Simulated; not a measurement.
TiAu under changes of volume

One of the cells (17.228 Å³/atom); the others are scaled copies at fixed shape and fractional positions:

```
Au Ti
1.0
     3.25400    0.00000    0.00000
     0.00000    3.25400    0.00000
     0.00000    0.00000    3.25400
Au Ti
1 1
Direct
  0.00000 0.00000 0.00000
  0.50000 0.50000 0.50000
```

Measurements of this composition are mostly on another form, of space group No. 51.

| Quantity | Value |
| --- | --- |
| Program | unnamed code |
| Functional | PBEsol |
| Potentials or basis | built-in PAW |
| Cutoff | 420 eV (not typed: the program's choice for these potentials) |
| k mesh | 8 × 8 × 8 |
| Occupations | fermi-dirac, width 0.05 eV |
| Spin | no spin polarisation |

| volume (Å³/atom) | energy over the lowest point (meV/atom) | pressure (GPa) |
| --- | --- | --- |
| 16.194 | ? | ? |
| 16.538 | 0.00 | 1.1 |
| 16.883 | 1.32 | -2.1 |
| 17.228 | 9.18 | -5.0 |
| 17.572 | 22.86 | -7.5 |
| 17.917 | 41.69 | -9.8 |
| 18.261 | 65.08 | -11.8 |

What does the run at 16.194 Å³/atom give?

Energy over the lowest point 6.04 meV/atom; pressure 4.8 GPa.

Worked out: A Birch-Murnaghan fit of order 3 (a polynomial in V^(-2/3)) to the other rows has its minimum at 16.64 Å³/atom with B0 = V·E''(V) = 159 GPa and B' = 4.7. It gives 6.04 meV/atom at 16.194 Å³/atom, against the run's 6.04, and -dE/dV = 4.7 GPa, against 4.8.

Energies are extrapolated to zero smearing.

Caveats: the PAW data sets come from PBE, with cores solved anew for the run's functional, which leaves a small shift of forces and pressure.

Time and hardware: 7 timed runs behind this (PBEsol single point; inputs of 2 atoms) took 0.45 to 0.62 s of wall time each (median 0.52 s), on 2 threads of AMD EPYC 9R45 (Zen 5). Launch command: `dft run input.yaml --threads 2 --pin off --max-ram 5632MiB --backend cpu --events-out ev --progress --plain --runs-dir out`. The hosts were shared, and the program was a development build.
